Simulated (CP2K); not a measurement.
Pb:

```
Pb
1.0
     3.50021    0.00000    0.00000
     1.75010    3.03127    0.00000
     1.75010    1.01042    2.85791
Pb
1
Cartesian
  0.0000 0.0000 0.0000
```

```yaml
Program: CP2K 2026.2
Task: relaxation of cell and atoms
Functional: PBEsol
Potentials_or_basis: POTENTIAL_UZH Pb GTH-PBE-q4; TZVP-MOLOPT-PBE-GTH basis
Density_cutoff: 9184 eV
k_mesh: 7 × 7 × 7
Occupations: fermi-dirac, width 0.05 eV
Spin: no spin polarisation
```

At the start: pressure 3.2 GPa; volume 30.32 Å³/atom.

Q: Where does the relaxation end?

A: Over 6 steps the energy falls by 17.5 meV/atom and the volume is 32.26 Å³/atom (+6.4 %); space group R-3m (No. 166, to 0.05 Å).

Step by step:
```csv
step,energy change (eV),largest force (eV/Å),volume (Å³)
1,0.0000,0.0000,30.32
2,-0.0012,0.0000,30.38
3,-0.0174,0.0000,32.05
4,-0.0175,0.0000,32.23
5,-0.0175,0.0000,32.26
6,-0.0175,0.0000,32.26
```

Final structure:
```yaml
crystal:
  lattice:
    - [3.55724, 0.00000, 0.00000]
    - [1.75009, 3.09712, 0.00000]
    - [1.75009, 1.01040, 2.92775]
  atoms:
    - { symbol: Pb, position: [0.00000, 0.00000, 0.00000] }
```

Caveat: the potentials were made for another functional, which shifts forces and pressure; the basis of atomic orbitals isn't converged, which shifts pressures, moduli and gaps; the run breaks the cell's symmetry a little.

Cost: the PBEsol cell relaxation behind this took 40 s (wall time) on one thread of Arm Neoverse V1. Command: `OMP_NUM_THREADS=1 cp2k.psmp -i pb_vcrelax.inp -o pb_vcrelax.out`. The host was shared, so the time is rough.
